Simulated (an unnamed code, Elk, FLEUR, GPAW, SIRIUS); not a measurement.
**MgSe: energy against volume and a worked fit**

The structure is cubic, space group Fm-3m (No. 225). The conventional cell has a = 5.451 Å, b = 5.451 Å, c = 5.451 Å, α = 90.00°, β = 90.00°, γ = 90.00°. Around Se (site symmetry m-3m) lie 6 Mg at 2.73 Å. Mg (site symmetry m-3m) is surrounded by 6 Se at 2.73 Å.

The cell was scaled at fixed shape and fractions and run with Elk, all-electron APW+lo, large basis; PBEsol, k mesh 8 × 8 × 8 on the cell of 2 atoms, fermi-dirac occupations of 0.05 eV, no spin polarisation, no spin-orbit coupling. Energies are those that the program minimises, any entropy of the smearing included.

| V (Å³/atom) | energy over the lowest row (meV/atom) |
| --- | --- |
| 19.0312 | 15.948 |
| 19.4361 | 6.751 |
| 19.8410 | ? |
| 20.2460 | 0.000 |
| 20.6509 | 1.710 |
| 21.0558 | 6.368 |
| 21.4607 | 13.684 |

Fit the third-order Birch-Murnaghan form, give V0, B0 and B′, and predict the energy left open.

With y = (V0/V)^(2/3), E = E0 + (9 V0 B0/16) [(y - 1)³ B′ + (y - 1)² (6 - 4y)]. Least squares through the rows shown give V0 = 20.2301 Å³/atom, E0 = 0.000 meV, B0 = 64.81 GPa (1 eV/Å³ = 160.218 GPa) and B′ = 4.13, with a largest miss of 0.003 meV. At V = 19.8410 the form with these constants gives 1.565 meV; the run gave 1.566 meV an atom. Other set-ups at this level, from all their volumes (Å³/atom, GPa): FLEUR, all-electron, FLAPW: V0 20.229, B0 64.79; GPAW, PAW data sets generated for this functional: V0 20.248, B0 65.12; the unnamed code, all-electron LAPW, scalar-relativistic: V0 20.228, B0 64.79; SIRIUS, all-electron FP-LAPW, apw+lo standard: V0 20.227, B0 65.05.

Wall times with 2 atoms in the input: PBEsol equation of state in the unnamed code, 19 s on one thread. Time covers all that its run computed. The hosts were shared with other jobs. The unnamed code was a development build.
